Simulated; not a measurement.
# SrNi2Ge2: elastic constants

The task, for SrNi2Ge2: find the equilibrium cell, tighten the relaxation for response calculations and compute the elastic constants.

Computed with an electronic-structure code (DFT PBE, scalar-relativistic, plane waves, PAW, unless a step's input says otherwise).

## 1. The system as given

The structure is tetragonal, space group I4/mmm (No. 139). The conventional cell has a = 4.155 Å, b = 4.155 Å, c = 10.328 Å, α = 90.00°, β = 90.00°, γ = 90.00°. Sr (site symmetry 4/mmm) has 10 Ge at 3.29 to 3.69 Å and 8 Ni at 3.31 Å as nearest neighbours. Around Ni (site symmetry -4m2) lie 4 Ge at 2.35 Å. Ge (site symmetry 4mm) is surrounded by 4 Ni at 2.35 Å.

As a file:

```
CELL_PARAMETERS angstrom
-2.07761 2.07761 5.16421
2.07761 -2.07761 5.16421
2.07761 2.07761 -5.16421
ATOMIC_POSITIONS crystal
Sr 0.00000 0.00000 0.00000
Ni 0.25000 0.75000 0.50000
Ni 0.75000 0.25000 0.50000
Ge 0.64300 0.64300 0.00000
Ge 0.35700 0.35700 0.00000
```

Source of the structure: the Materials Project (structure only).

## 2. Probe: one point at the start

File input.yaml:

```yaml
crystal:
  lattice:
    - [-2.0776123641, 2.0776123641, 5.1642052499]
    - [2.0776123641, -2.0776123641, 5.1642052499]
    - [2.0776123641, 2.0776123641, -5.1642052499]
  atoms:
    - { symbol: Sr, position: [0.0, 0.0, 0.0] }
    - { symbol: Ni, position: [0.25, 0.75, 0.5] }
    - { symbol: Ni, position: [0.75, 0.25, 0.5] }
    - { symbol: Ge, position: [0.64300362, 0.64300362, 0.0] }
    - { symbol: Ge, position: [0.35699638, 0.35699638, 0.0] }
basis:
  ecutwfc: 420
kpoints:
  mp_grid: { grid: [6, 6, 6] }
hamiltonian:
  xc: pbe
scf:
  occupations: { method: gaussian, width: 0.1 }
output:
  forces: true
  stress: true
  eigenvalues: true
```

Run with:

```
$ dft run input.yaml --threads 2 --pin off --max-ram 5120MiB --backend cpu --events-out ev --progress --plain --runs-dir out
```

The log of the run, cut to the lines that bear on the results:

```text
[...]
SCF converged after 9 iterations
Free energy (F): -23816.173453 eV
[...]
E sigma→0 (E₀):  -23816.165182 eV
Entropy (-TS):   -0.016541 eV (-3.308 meV/atom)
Fermi energy:    12.204859 eV
[...]
--- Forces (eV/Å), atoms counted from 1 ---
  atom   1  Sr    -0.00000000     0.00000000     0.00000000
  atom   2  Ni     0.00000000    -0.00000000     0.00000000
  atom   3  Ni     0.00000000    -0.00000000     0.00000000
  atom   4  Ge    -0.00000000    -0.00000000    -0.28159864
  atom   5  Ge     0.00000000     0.00000000     0.28159864
[...]
--- Stress (GPa, compression-positive) ---
        2.956286       0.000000       0.000000
        0.000000       2.956286       0.000000
        0.000000       0.000000       1.738627
  P = ⅓ Tr σ = 2.5504 GPa (25.504 kbar)
--- Band table (eV; the first three rows and the last of 30) ---
[...]
```

Wall time 2.8 s (2 threads of Intel Xeon Platinum 8488C (Sapphire Rapids), shared host); peak memory 0.49 GiB.

Read-out: pressure 2.6 GPa, largest force 0.28 eV/Å, gap on this mesh none (metal). The gap decides the next run's mesh: 12×12×12 points.

## 3. Full relaxation

Changes to input.yaml since step 2:

```diff
@@ -14,3 +14,3 @@
 kpoints:
-  mp_grid: { grid: [6, 6, 6] }
+  mp_grid: { grid: [12, 12, 12] }
 hamiltonian:
@@ -23 +23,6 @@
   eigenvalues: true
+relax:
+  adjacent_minimum: "off"
+  f_tol: 0.005
+  max_steps: 80
+  cell: { stress_tol: 0.05 }
```

Run with:

```
$ dft run input.yaml --threads 2 --pin off --max-ram 5120MiB --backend cpu --events-out ev --progress --plain --runs-dir out
```

The log of the run:

```text
Warning: RAYON_NUM_THREADS=2 ignored (pool sized by the plan → 2); use --threads N
basis.fft_grid_basis auto: the FFT boxes are laid along the combinations [[1, 0, 1], [0, 1, 1], [0, 0, 1]] of the cell's own vectors, 4.155, 4.155 and 5.942 Å long. The dense box has 30×30×40 points. Along the cell's own vectors, as sized, it would have 40×40×40, 1.78 times as many. Of the 16 symmetry operations that the crystal satisfies within crystal.symmetry.tolerance (time reversal apart; of a slab, those that keep its plane) the dense box along the cell's own vectors carries 16, and the one as laid loses 12 of those. basis.fft_grid_basis: typed keeps the cell's own vectors: state it where this run's energies or levels are differenced outside the engine with another run's, or held beside a run that keeps those vectors.
Engine: dft, x86_64-unknown-linux-gnu
Pseudopotentials: kind: paw
Pseudopotential: Sr, paw, valence charge 10, recommended cutoff 420 eV (normal), Sr.paw
Pseudopotential: Ni, paw, valence charge 18, recommended cutoff 420 eV (normal), Ni.paw
Pseudopotential: Ge, paw, valence charge 14, recommended cutoff 420 eV (normal), Ge.paw
Functional definition: PBE
  parameter kappa = 0.804
  parameter beta = 0.06672455060314922
  exchange = pbe_x(kappa = kappa, mu = beta*pi^2/3)
  correlation = pbe_c(beta = beta)
Crystal: 5 atoms, lattice volume = 89.165 Å³
Basis set: ecut = 420 eV, 1701 PW (Γ), FFT grids on a1+a3, a2+a3, a3, exchange–correlation on 60×60×80 points (8 copies of the dense FFT grid, shifted against one another)
Bands: 45, of which v1, the nominal top of the filled ones, is band 37 counted from 1 (36 counted from 0)
Symmetry: 16 space group operations
Space group: I4/mmm (ITA 139), of the structure as read, at distance tolerance 4.5e-5 Å
k-points: 163 of 1728
Non-local potential: Sr, projectors of the file, l = 0: 3, l = 1: 2, l = 2: 2
Non-local potential: Ni, projectors of the file, l = 0: 3, l = 1: 2, l = 2: 3, l = 3: 1
Non-local potential: Ge, projectors of the file, l = 0: 2, l = 1: 2, l = 2: 3, l = 3: 1
PAW form: soft (Blöchl's): semilocal exchange-correlation on the pseudo side does not see the compensation charge
PAW one-centre angular grid: Sr, 110 points (default); XC on 64 Gauss nodes
PAW one-centre angular grid: Ni, 590 points (default); XC on 64 Gauss nodes
PAW one-centre angular grid: Ge, 590 points (default); XC on 64 Gauss nodes
Initial density: superposition of atomic densities (neutral atoms: chi_scale 0, normalization atom), corrected by the library's trained network
Initial wavefunctions: pseudopotential atomic-orbital guess
Functional: x = pbe(κ = 0.804, μ = 0.2195149727645171), c = pbe(β = 0.06672455060314922)
SCF iter   1: F=—  HF=-23816.163850 eV  |F-HF|=—  |Δ(HF+E_count)|=         —  Δρ=4.39e-3  dr2=2.07e-2  ethr=1.77e-3  ⟨swp⟩=7.1  Hψ=30582  notcnv=0  defer=64
preconditioner: auto → Kerker (q_TF=auto, 2.645 Å⁻¹)  [metal: Δε(μ)=0.002 eV  Ē_g=15.789 eV  σ=0.100 eV  W_gap=0.01  n_scr=32 (ndim 8)  ℏωp=29.4 eV  f_vac=0.000  D(μ)=3.04/eV (n_scr^D=32)]
SCF iter   2: F=—  HF=-23816.168685 eV  |F-HF|=—  |Δ(HF+E_count)|=   4.83e-3  Δρ=1.79e-3  dr2=1.32e-3  ethr=2.80e-5  ⟨swp⟩=2.1  Hψ=12849  notcnv=0  defer=68
SCF iter   3: F=—  HF=-23816.168590 eV  |F-HF|=—  |Δ(HF+E_count)|=   9.41e-5  Δρ=6.84e-4  dr2=2.57e-4  ethr=1.79e-6  ⟨swp⟩=2.1  Hψ=11242  notcnv=0  defer=68
SCF iter   4: F=—  HF=-23816.168609 eV  |F-HF|=—  |Δ(HF+E_count)|=   1.86e-5  Δρ=1.70e-4  dr2=5.54e-5  ethr=3.47e-7  ⟨swp⟩=2.0  Hψ=8892  notcnv=0  defer=68
SCF iter   5: F=—  HF=-23816.168648 eV  |F-HF|=—  |Δ(HF+E_count)|=   3.94e-5  Δρ=1.15e-4  dr2=2.21e-5  ethr=7.48e-8  ⟨swp⟩=2.2  Hψ=11710  notcnv=0  defer=68
SCF iter   6: F=—  HF=-23816.168648 eV  |F-HF|=—  |Δ(HF+E_count)|=   8.80e-7  Δρ=9.47e-5  dr2=1.05e-5  ethr=2.98e-8  ⟨swp⟩=2.0  Hψ=8709  notcnv=0  defer=68
SCF iter   7: F=—  HF=-23816.168646 eV  |F-HF|=—  |Δ(HF+E_count)|=   1.56e-6  Δρ=4.63e-5  dr2=2.78e-6  ethr=1.42e-8  ⟨swp⟩=2.0  Hψ=8620  notcnv=0  defer=68
SCF iter   8: F=—  HF=-23816.168646 eV  |F-HF|=—  |Δ(HF+E_count)|=   2.92e-7  Δρ=1.30e-5  dr2=2.72e-7  ethr=3.76e-9  ⟨swp⟩=1.5  Hψ=7142  notcnv=0  defer=68
SCF iter   9: F=-23816.168646 eV  HF=-23816.168646 eV  |F-HF|=6.17e-9  |Δ(HF+E_count)|=   3.96e-8  Δρ=2.48e-6  dr2=8.56e-9  ethr=1.35e-10  ⟨swp⟩=10.0  Hψ=32546  notcnv=0
SCF 1 converged in 9 iterations: F = -23816.168646 eV  dr2 = 8.56e-9
relax step   1: F+E_penalty+E_count = -23816.16864570 eV  Δ(F+E_penalty+E_count) = +0.000e0 eV  max|allowed force component| = 2.769e-1 eV/Å  Δτ_max = 0.0000 Å  P = +2.667 GPa  Ω = 89.165 Å³  (9 SCF iters, dr2 threshold 1.00e-7 eV, accepted)
Crystal: 5 atoms, lattice volume = 91.146 Å³
Basis set: ecut = 420 eV, 1717 PW (Γ), FFT grids on a1+a3, a2+a3, a3, exchange–correlation on 60×60×80 points (8 copies of the dense FFT grid, shifted against one another)
Initial density: handed on by an earlier stage of this run
Initial wavefunctions: those handed on with the density
iter 1 solved again at ethr=2.93e-6 eV; its pass at ethr=3.10e-3 eV (dr2=2.17e-3 eV) is discarded
SCF iter   1: F=—  HF=-23816.187316 eV  |F-HF|=—  |Δ(HF+E_count)|=         —  Δρ=1.80e-3  dr2=2.47e-3  ethr=2.93e-6  ⟨swp⟩=1.8  Hψ=33915  notcnv=0
preconditioner: auto → Kerker (q_TF=auto, 2.635 Å⁻¹)  [metal: Δε(μ)=0.002 eV  Ē_g=15.712 eV  σ=0.100 eV  W_gap=0.01  n_scr=32 (ndim 8)  ℏωp=29.1 eV  f_vac=0.000  D(μ)=3.11/eV (n_scr^D=32)]
SCF iter   2: F=—  HF=-23816.186970 eV  |F-HF|=—  |Δ(HF+E_count)|=   3.46e-4  Δρ=6.50e-4  dr2=5.18e-4  ethr=2.93e-6  ⟨swp⟩=1.6  Hψ=8118  notcnv=0
SCF iter   3: F=—  HF=-23816.186838 eV  |F-HF|=—  |Δ(HF+E_count)|=   1.32e-4  Δρ=2.42e-4  dr2=9.94e-5  ethr=7.00e-7  ⟨swp⟩=2.0  Hψ=8562  notcnv=0
SCF iter   4: F=—  HF=-23816.186846 eV  |F-HF|=—  |Δ(HF+E_count)|=   7.85e-6  Δρ=1.21e-4  dr2=1.37e-5  ethr=1.34e-7  ⟨swp⟩=2.4  Hψ=11471  notcnv=0
SCF iter   5: F=—  HF=-23816.186844 eV  |F-HF|=—  |Δ(HF+E_count)|=   2.26e-6  Δρ=5.01e-5  dr2=1.99e-6  ethr=1.85e-8  ⟨swp⟩=2.0  Hψ=10720  notcnv=0
SCF iter   6: F=-23816.186843 eV  HF=-23816.186843 eV  |F-HF|=3.77e-8  |Δ(HF+E_count)|=   9.69e-7  Δρ=1.64e-5  dr2=2.45e-7  ethr=6.76e-10  ⟨swp⟩=7.0  Hψ=34400  notcnv=0
SCF 2 converged in 6 iterations: F = -23816.186843 eV  dr2 = 2.45e-7
relax step   2: F+E_penalty+E_count = -23816.18684253 eV  Δ(F+E_penalty+E_count) = -1.820e-2 eV  max|allowed force component| = 1.493e-1 eV/Å  Δτ_max = 0.0038 Å  P = +0.632 GPa  Ω = 91.146 Å³  energy of the carried Pulay correction = -3.983e-4 eV  (6 SCF iters, dr2 threshold 5.00e-7 eV, accepted)
Crystal: 5 atoms, lattice volume = 91.373 Å³
Basis set: ecut = 420 eV, 1757 PW (Γ), FFT grids on a1+a3, a2+a3, a3, exchange–correlation on 60×60×80 points (8 copies of the dense FFT grid, shifted against one another)
iter 1 solved again at ethr=4.03e-7 eV; its pass at ethr=3.10e-3 eV (dr2=2.98e-4 eV) is discarded
SCF iter   1: F=—  HF=-23816.190349 eV  |F-HF|=—  |Δ(HF+E_count)|=         —  Δρ=8.40e-4  dr2=2.16e-4  ethr=4.03e-7  ⟨swp⟩=3.0  Hψ=35111  notcnv=0
preconditioner: auto → Kerker (q_TF=auto, 2.634 Å⁻¹)  [metal: Δε(μ)=0.003 eV  Ē_g=15.676 eV  σ=0.100 eV  W_gap=0.02  n_scr=32 (ndim 8)  ℏωp=29.1 eV  f_vac=0.000  D(μ)=3.19/eV (n_scr^D=32)]
SCF iter   2: F=—  HF=-23816.190372 eV  |F-HF|=—  |Δ(HF+E_count)|=   2.31e-5  Δρ=4.30e-4  dr2=6.72e-5  ethr=2.91e-7  ⟨swp⟩=1.0  Hψ=7335  notcnv=0
SCF iter   3: F=—  HF=-23816.190373 eV  |F-HF|=—  |Δ(HF+E_count)|=   5.92e-7  Δρ=1.26e-4  dr2=1.03e-5  ethr=9.08e-8  ⟨swp⟩=1.0  Hψ=7336  notcnv=0
SCF iter   4: F=—  HF=-23816.190371 eV  |F-HF|=—  |Δ(HF+E_count)|=   1.76e-6  Δρ=5.50e-5  dr2=4.52e-6  ethr=1.39e-8  ⟨swp⟩=2.0  Hψ=12599  notcnv=0
iter 5 did not close the SCF: its close was put off for the readings that it lacked (scf_convergence_deferred on its scf_iter line)
SCF iter   5: F=-23816.190370 eV  HF=-23816.190370 eV  |F-HF|=4.79e-7  |Δ(HF+E_count)|=   3.59e-7  Δρ=1.90e-5  dr2=4.38e-7  ethr=6.10e-9  ⟨swp⟩=1.2  Hψ=7383  notcnv=0
SCF iter   6: F=-23816.190370 eV  HF=-23816.190370 eV  |F-HF|=3.65e-8  |Δ(HF+E_count)|=   7.12e-8  Δρ=4.72e-6  dr2=3.80e-8  ethr=5.92e-10  ⟨swp⟩=3.1  Hψ=31310  notcnv=0
SCF 3 converged in 6 iterations: F = -23816.190370 eV  dr2 = 3.80e-8
relax step   3: F+E_penalty+E_count = -23816.19037036 eV  Δ(F+E_penalty+E_count) = -3.528e-3 eV  max|allowed force component| = 4.796e-2 eV/Å  Δτ_max = 0.0124 Å  P = +0.058 GPa  Ω = 91.373 Å³  energy of the carried Pulay correction = -4.434e-4 eV  (6 SCF iters, dr2 threshold 5.00e-7 eV, accepted)
Crystal: 5 atoms, lattice volume = 91.216 Å³
iter 1 solved again at ethr=1.46e-7 eV; its pass at ethr=3.10e-3 eV (dr2=1.08e-4 eV) is discarded
SCF iter   1: F=—  HF=-23816.190901 eV  |F-HF|=—  |Δ(HF+E_count)|=         —  Δρ=5.15e-4  dr2=9.52e-5  ethr=1.46e-7  ⟨swp⟩=3.0  Hψ=35263  notcnv=0
preconditioner: auto → Kerker (q_TF=auto, 2.635 Å⁻¹)  [metal: Δε(μ)=0.015 eV  Ē_g=15.676 eV  σ=0.100 eV  W_gap=0.08  n_scr=32 (ndim 8)  ℏωp=29.1 eV  f_vac=0.000  D(μ)=3.24/eV (n_scr^D=32)]
SCF iter   2: F=—  HF=-23816.190911 eV  |F-HF|=—  |Δ(HF+E_count)|=   9.98e-6  Δρ=2.94e-4  dr2=4.16e-5  ethr=1.29e-7  ⟨swp⟩=1.0  Hψ=7335  notcnv=0
SCF iter   3: F=—  HF=-23816.190907 eV  |F-HF|=—  |Δ(HF+E_count)|=   3.96e-6  Δρ=4.64e-5  dr2=3.98e-6  ethr=5.62e-8  ⟨swp⟩=2.5  Hψ=11508  notcnv=0
SCF iter   4: F=—  HF=-23816.190905 eV  |F-HF|=—  |Δ(HF+E_count)|=   1.40e-6  Δρ=2.75e-5  dr2=1.39e-6  ethr=5.38e-9  ⟨swp⟩=2.0  Hψ=11040  notcnv=0
iter 5 did not close the SCF: its close was put off for the readings that it lacked (scf_convergence_deferred on its scf_iter line)
SCF iter   5: F=-23816.190905 eV  HF=-23816.190905 eV  |F-HF|=8.25e-8  |Δ(HF+E_count)|=   3.08e-7  Δρ=8.31e-6  dr2=1.23e-7  ethr=1.88e-9  ⟨swp⟩=2.2  Hψ=10050  notcnv=0
SCF iter   6: F=-23816.190905 eV  HF=-23816.190905 eV  |F-HF|=7.37e-9  |Δ(HF+E_count)|=   2.34e-8  Δρ=3.47e-6  dr2=9.21e-9  ethr=1.66e-10  ⟨swp⟩=3.1  Hψ=29191  notcnv=0
SCF 4 converged in 6 iterations: F = -23816.190905 eV  dr2 = 9.21e-9
relax step   4: F+E_penalty+E_count = -23816.19090500 eV  Δ(F+E_penalty+E_count) = -5.346e-4 eV  max|allowed force component| = 3.939e-4 eV/Å  Δτ_max = 0.0085 Å  P = -0.013 GPa  Ω = 91.216 Å³  energy of the carried Pulay correction = -4.123e-4 eV  (6 SCF iters, dr2 threshold 1.44e-7 eV, accepted)
Initial wavefunctions: pseudopotential atomic-orbital guess (no wavefunctions were taken with the density)
iter 1 solved again at ethr=1.19e-5 eV; its pass at ethr=3.10e-3 eV (dr2=8.81e-3 eV) is discarded
SCF iter   1: F=—  HF=-23816.188082 eV  |F-HF|=—  |Δ(HF+E_count)|=         —  Δρ=7.56e-4  dr2=1.26e-5  ethr=1.19e-5  ⟨swp⟩=2.3  Hψ=45221  notcnv=0
eigensolver tolerance schedule: the retry pair's looser diagonalisation over-reported the residual by 698.35 of it (diagonalisation noise at an unbounded share of the residual, at the tolerance the schedule requests for it); recorded, not acted on — ethr = c·dr2/N_el stays at c = 1.0e-1
preconditioner: auto → Kerker (q_TF=auto, 2.635 Å⁻¹)  [metal: Δε(μ)=0.015 eV  Ē_g=15.679 eV  σ=0.100 eV  W_gap=0.08  n_scr=32 (ndim 8)  ℏωp=29.1 eV  f_vac=0.000  D(μ)=3.24/eV (n_scr^D=32)]
SCF iter   2: F=—  HF=-23816.190478 eV  |F-HF|=—  |Δ(HF+E_count)|=   2.40e-3  Δρ=3.84e-4  dr2=2.88e-6  ethr=1.70e-8  ⟨swp⟩=3.0  Hψ=14844  notcnv=0
SCF iter   3: F=—  HF=-23816.191283 eV  |F-HF|=—  |Δ(HF+E_count)|=   8.05e-4  Δρ=4.60e-5  dr2=3.09e-7  ethr=3.89e-9  ⟨swp⟩=2.0  Hψ=10334  notcnv=0
SCF iter   4: F=—  HF=-23816.191291 eV  |F-HF|=—  |Δ(HF+E_count)|=   8.60e-6  Δρ=5.22e-6  dr2=6.17e-9  ethr=4.17e-10  ⟨swp⟩=2.0  Hψ=9430  notcnv=0
SCF iter   5: F=—  HF=-23816.191292 eV  |F-HF|=—  |Δ(HF+E_count)|=   9.96e-8  Δρ=1.37e-6  dr2=2.51e-9  ethr=8.34e-12  ⟨swp⟩=2.1  Hψ=13024  notcnv=0
SCF iter   6: F=—  HF=-23816.191292 eV  |F-HF|=—  |Δ(HF+E_count)|=  1.82e-10  Δρ=3.81e-7  dr2=3.10e-10  ethr=3.40e-12  ⟨swp⟩=1.2  Hψ=7375  notcnv=0
SCF iter   7: F=-23816.191292 eV  HF=-23816.191292 eV  |F-HF|=3.64e-11  |Δ(HF+E_count)|=  7.64e-11  Δρ=1.61e-7  dr2=5.00e-11  ethr=1.00e-12  ⟨swp⟩=5.1  Hψ=28384  notcnv=0
SCF 5 converged in 7 iterations: F = -23816.191292 eV  dr2 = 5.00e-11
relax step   5: F+E_penalty+E_count = -23816.19129155 eV  Δ(F+E_penalty+E_count) = -3.865e-4 eV  max|allowed force component| = 2.756e-4 eV/Å  Δτ_max = 0.0000 Å  P = -0.016 GPa  Ω = 91.216 Å³  stress off target by 2.43e-2 GPa  SCF on the basis re-selected at this cell (its energy is not comparable with the rows above)  (7 SCF iters)
basis re-selected at this cell: Δ(F+E_penalty+E_count) = -3.865e-4 eV, ΔP = -0.002 GPa vs the last step (what re-selecting the basis moved, of the pressure what is left beyond the Pulay correction that the steps carried, after the strain that the cell walked since its last selection, with what the two solves' SCF thresholds leave and, on support functions, any second-order correction that the steps lacked; it is no measure of the basis error at this ecutwfc). This SCF's stress stands 2.43e-2 GPa from its target on what of the cell is left free (relax.cell.stress_tol is 5.00e-2 GPa) and its largest allowed force component is 2.76e-4 eV/Å (relax.f_tol is 5.00e-3 eV/Å): within both
SCF converged after 7 iterations
Free energy (F): -23816.191292 eV
Harris-Foulkes:  -23816.191292 eV  (|F-HF|=3.64e-11)
Internal energy: -23816.175091 eV  (E = F + TS)
E sigma→0 (E₀):  -23816.183192 eV
Entropy (-TS):   -0.016200 eV (-3.240 meV/atom)
Fermi energy:    11.859709 eV
--- Per-component energies (eV) ---
  E_band       = -1040.995703
  E_kinetic    = 1038.003948
  E_local      = -15087.471486  (includes V_loc(G=0)·N_el)
  E_nonlocal   = 2316.261565
  E_hartree    = 6466.633165
  E_xc         = -494.956641
  E_vxc        = -511.206473  (∫ρ·V_xc dr)
  E_paw        = -10000.663014  (= ΣΔE_a)
  E_vpaw       = -1729.851810  (= ΣTr[D̂ρ^β])
  E_aug_tail   = 0.001825  (compensation charges beyond the density's cutoff)
  E_ewald      = -8053.984452
  E_smearing   = -0.016200  (= −TS)
  E_closure    = 0.000000  (closes the sum)
  Σ components = -23816.191292   (vs F -23816.191292, Δ=0.00e0)
--- Forces (eV/Å), atoms counted from 1 ---
  atom   1  Sr     0.00000000     0.00000000     0.00000000
  atom   2  Ni     0.00000000    -0.00000000     0.00000000
  atom   3  Ni     0.00000000    -0.00000000     0.00000000
  atom   4  Ge     0.00000000     0.00000000    -0.00027556
  atom   5  Ge    -0.00000000    -0.00000000     0.00027556
  max |Σ_I F_I| component: 4.34e-18 eV/Å
--- Stress (GPa, compression-positive) ---
       -0.011823      -0.000000       0.000000
       -0.000000      -0.011823      -0.000000
        0.000000       0.000000      -0.024265
  P = ⅓ Tr σ = -0.0160 GPa (-0.160 kbar)
--- Band table (eV; the first three rows and the last of 163) ---
  k-point 0: bands = ["-91.2016", "-91.1998", "-51.6379", "-51.6379", "-51.6238", "-51.6238", "-51.5756", "-51.5731", "-22.9832", "-12.3175", "-12.2951", "-12.2951", "-12.2828", "-12.2828", "-12.2672", "-12.2540", "-12.2521", "-12.2344", "-12.2232", "-5.0535", "-5.0407", "-5.0407", "1.1631", "4.3940", "7.3115", "9.0286", "9.0286", "9.3369", "9.4808", "9.7265", "9.7265", "10.3588", "10.5404", "10.7716", "10.9040", "10.9040", "11.0096", "12.8914", "14.1175", "14.1175", "15.0466", "15.6445", "16.0002", "16.7603", "17.9961"]
  k-point 1: bands = ["-91.2016", "-91.1999", "-51.6380", "-51.6369", "-51.6248", "-51.6237", "-51.5755", "-51.5732", "-22.9822", "-12.3176", "-12.2959", "-12.2953", "-12.2832", "-12.2825", "-12.2669", "-12.2535", "-12.2518", "-12.2343", "-12.2236", "-5.0562", "-5.0504", "-5.0501", "1.2759", "4.3613", "7.4018", "8.8771", "9.0531", "9.3938", "9.4370", "9.4774", "9.8689", "10.3380", "10.4973", "10.5996", "10.7643", "10.8562", "11.2323", "12.6084", "13.4810", "14.5991", "15.5882", "15.6393", "16.3785", "17.3411", "17.9754"]
  k-point 2: bands = ["-91.2014", "-91.2000", "-51.6383", "-51.6341", "-51.6277", "-51.6235", "-51.5753", "-51.5734", "-22.9795", "-12.3178", "-12.2980", "-12.2958", "-12.2840", "-12.2816", "-12.2661", "-12.2521", "-12.2512", "-12.2338", "-12.2246", "-5.0942", "-5.0758", "-5.0422", "1.5898", "4.2852", "7.5704", "8.6062", "8.8261", "9.1232", "9.4244", "9.4900", "10.1242", "10.2999", "10.3913", "10.4251", "10.7127", "10.7140", "11.3241", "12.1930", "12.7095", "15.5602", "15.7836", "16.5565", "16.9265", "17.6917", "17.7756"]
  k-point 162: bands = ["-91.2016", "-91.1998", "-51.6379", "-51.6379", "-51.6238", "-51.6238", "-51.5756", "-51.5731", "-22.9829", "-12.3218", "-12.3027", "-12.3027", "-12.2751", "-12.2751", "-12.2623", "-12.2565", "-12.2496", "-12.2321", "-12.2256", "-5.1002", "-5.0419", "-5.0419", "2.1165", "2.7977", "7.9018", "9.0181", "9.0181", "9.3490", "9.5079", "9.5756", "9.5756", "10.0377", "10.5410", "11.0096", "11.0886", "11.0886", "13.0024", "13.3937", "13.8528", "14.4716", "15.0650", "15.0650", "16.7038", "17.2318", "17.4529"]
--- Relaxed structure (4 steps of the walk, 4 accepted, 1 SCFs on fresh bases) ---
  F+E_penalty+E_count = -23816.19129155 eV   max|allowed force component| = 2.756e-4 eV/Å   (the final SCF, on the basis selected at the relaxed cell)
  cell:  # Å, volume = 91.2164 Å³
    - [-2.099181682170437, 2.099181682170437, 5.1750296714007]
    - [2.099181682170437, -2.099181682170437, 5.1750296714007]
    - [2.099181682170437, 2.099181682170437, -5.1750296714007]
  atoms:
    - { symbol: Sr, position: [1.6795648042943298e-20, 1.6795648042943285e-20, 2.3681747566674323e-35] }
    - { symbol: Ni, position: [0.24999999999999997, 0.75, 0.5] }
    - { symbol: Ni, position: [0.75, 0.24999999999999997, 0.5] }
    - { symbol: Ge, position: [0.6413402394805828, 0.6413402394805828, 1.8250154088079294e-35] }
    - { symbol: Ge, position: [0.3586597605194171, 0.3586597605194171, -6.735175913457836e-36] }
```

It took 67 s on 2 threads of Intel Xeon Platinum 8488C (Sapphire Rapids), shared host; peak memory 0.8 GiB.

Relaxation path:

```
step  energy from step 1 (eV/cell)  largest force component (eV/Å)  pressure (GPa)  volume (Å³)
   1                        0.0000                          0.2769            2.67        89.16
   2                       -0.0182                          0.1493            0.63        91.15
   3                       -0.0217                          0.0480            0.06        91.37
   4                       -0.0223                          0.0004           -0.01        91.22
   5                       -0.0226                          0.0003           -0.02        91.22
```

Step 1 is the start. Step 5 repeats the geometry before it on a plane-wave basis chosen anew for that cell, so its energy need not be comparable with the rows above.

Lengths and angles in the start's conventional setting:

|  | before | after | change |
| --- | --- | --- | --- |
| a (Å) | 4.155 | 4.198 | +1.0 % |
| b (Å) | 4.155 | 4.198 | +1.0 % |
| c (Å) | 10.328 | 10.350 | +0.2 % |
| volume (Å³/atom) | 17.83 | 18.24 | +2.3 % |
| shortest distance (Å) | 2.353 | 2.381 | +1.2 % |
| space group (0.01 Å) | I4/mmm | I4/mmm | same |

Forces and stress were held to the start's 16 operations: a distortion of lower symmetry was not tested.

(Part 1 of 3 ends here.)
